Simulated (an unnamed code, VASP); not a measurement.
# Two plane-wave programs on TiS

Contents of run.py:

```python
from ase import Atoms
from ase.calculators.vasp import Vasp
from ase.dft.bandgap import bandgap

atoms = Atoms(
    ['Ti', 'S'],
    cell=[[3.2671707815, 0.0, 0.0], [-1.6335853908, 2.8294528953, 0.0], [0.0, 0.0, 3.21706211]],
    scaled_positions=[[0.6666666667, 0.3333333333, 0.0], [0.0, 0.0, 0.5]],
    pbc=True,
)
calc = Vasp(
    directory='calc',
    xc='lda',
    pp='LDA',
    setups='recommended',
    prec='Accurate',
    encut=520,
    ediff=1e-07,
    ismear=0,
    sigma=0.1,
    lreal=False,
    lasph=True,
    nelm=100,
    algo='Fast',
    isif=2,
    lwave=False,
    lcharg=True,
    lelf=True,
    lvhar=True,
    kpts=[9, 9, 8],
    gamma=True,
    nbands=16,
)
atoms.calc = calc

print('energy (eV):', atoms.get_potential_energy())
print('free energy (eV):', atoms.get_potential_energy(force_consistent=True))
print('forces (eV/A):')
print(atoms.get_forces())
print('stress (eV/A^3, Voigt):', atoms.get_stress())
print('Fermi level (eV):', calc.get_fermi_level())
gap, top, bottom = bandgap(calc)
print('band gap (eV):', gap, 'from (spin, k, band)', top, 'to', bottom)
```

File input.yaml:

```yaml
crystal:
  lattice:
    - [3.2671707815, 0.0, 0.0]
    - [-1.6335853908, 2.8294528953, 0.0]
    - [0.0, 0.0, 3.21706211]
  atoms:
    - { symbol: Ti, position: [0.6666666667, 0.3333333333, 0.0] }
    - { symbol: S, position: [0.0, 0.0, 0.5] }
hamiltonian:
  xc: lda
  pseudopotentials: { kind: paw }
kpoints:
  mp_grid: { grid: [9, 9, 8] }
scf:
  occupations: { method: gaussian, width: 0.1 }
output:
  forces: true
  stress: true
  eigenvalues: true
```

The cell comes from a database or a generator and needn't be the stable form of this composition.

Alike in both runs: task single point; functional LDA; k mesh 9 × 9 × 8; occupations gaussian, width 0.1 eV; no spin polarisation.

|  | VASP | unnamed code |
| --- | --- | --- |
| version | VASP 6.6.1 | unnamed code |
| potentials or method | VASP PAW LDA potentials, release 64 (Ti_sv, S) | unnamed-code PAW |
| plane-wave cutoff (eV) | 520 | 420 |
| valence electrons in the cell | 18 | 18 |

The unnamed code gave:

| Quantity | Value |
| --- | --- |
| gap on the k mesh at the Fermi level (eV) | none |
| pressure (GPa) | -9.2 |
| largest component of the traceless stress (GPa) | 1.25 |

**Question.** Which values does VASP return?

**Answer.** gap on the k mesh at the Fermi level (eV): none; pressure (GPa): -8.9; largest component of the traceless stress (GPa): 1.16.

A gap of «none» marks a metal or a gap that the smearing closes.

Caveats: the PAW data sets come from PBE, with cores solved anew for the run's functional, which leaves a small shift of forces and pressure (unnamed code).

Time and hardware:

- unnamed code: 1.8 s of wall time on 1 thread of an Intel Xeon at 2.3 GHz, started by `dft run input.yaml --threads 1 --pin off --max-ram 3584MiB --backend cpu --events-out ev --progress --plain --runs-dir out`.

Each time is that of a single run on a shared host, so it is rough. A run may also have computed things that aren't shown. The unnamed code was a development build. These times show the scale of the cost.
